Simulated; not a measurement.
NbN and a variant

Base: a COD entry, whose atoms a relaxation with PBE at fixed cell left in place.

```
CELL_PARAMETERS angstrom
2.96700 0.00000 0.00000
-1.48350 2.56950 0.00000
0.00000 0.00000 5.53800
ATOMIC_POSITIONS crystal
Nb 0.33333 0.66667 0.25000
Nb 0.66667 0.33333 0.75000
N 0.00000 0.00000 0.00000
N 0.00000 0.00000 0.50000
```

Sites (sets of like atoms) are named by element and the number of their first atom in this list.

Method: Kohn–Sham DFT, PBE, plane waves and PAW, scalar-relativistic, collinear spin, 420 eV cutoff, Γ-centred 18×18×9 k-points, Fermi–Dirac smearing 0.05 eV. Start moments as typed (μB): 2 on each Nb, none on the rest.

(1) Variant: z stretched by 3 %, ions relaxed. What happens to the gradients (10²¹ V/m²)?

Answers

(1) 

```
site  atoms  V_zz base  η base  V_zz variant  η variant
  Nb   1, 2       3.83    0.00          4.09       0.00
   N   3, 4      -0.80    0.00         -0.37       0.00
```

The largest change of V_zz is on N, from -0.80 to -0.37. In per cent, |V_zz| changes by +7 on Nb (all sites that start above 2).

The run finds no gap above 0.1 eV (a metal, or nearly one), so the gradients can move by 10 % or more with the k-mesh. Without spin–orbit coupling (the program notes it for Nb) the gradients can shift by some per cent, and by up to a factor of two, as the program warns. The start moments die out, and the run ends without spin.
For the base: At this cell the PBE pressure is 5 GPa, so with PBE the cell would grow if it were relaxed.

Cost: of two timed runs behind this (inputs of 4 atoms), the shorter took 16 s of wall time and the longer 18 s, on one thread of AMD EPYC 9R14 (Zen 4). Launch command: `dft run input.yaml --threads 1 --pin off --max-ram 3072MiB --backend cpu --events-out ev --progress --plain --runs-dir out`. The hosts were shared with other jobs. The program was a development build.
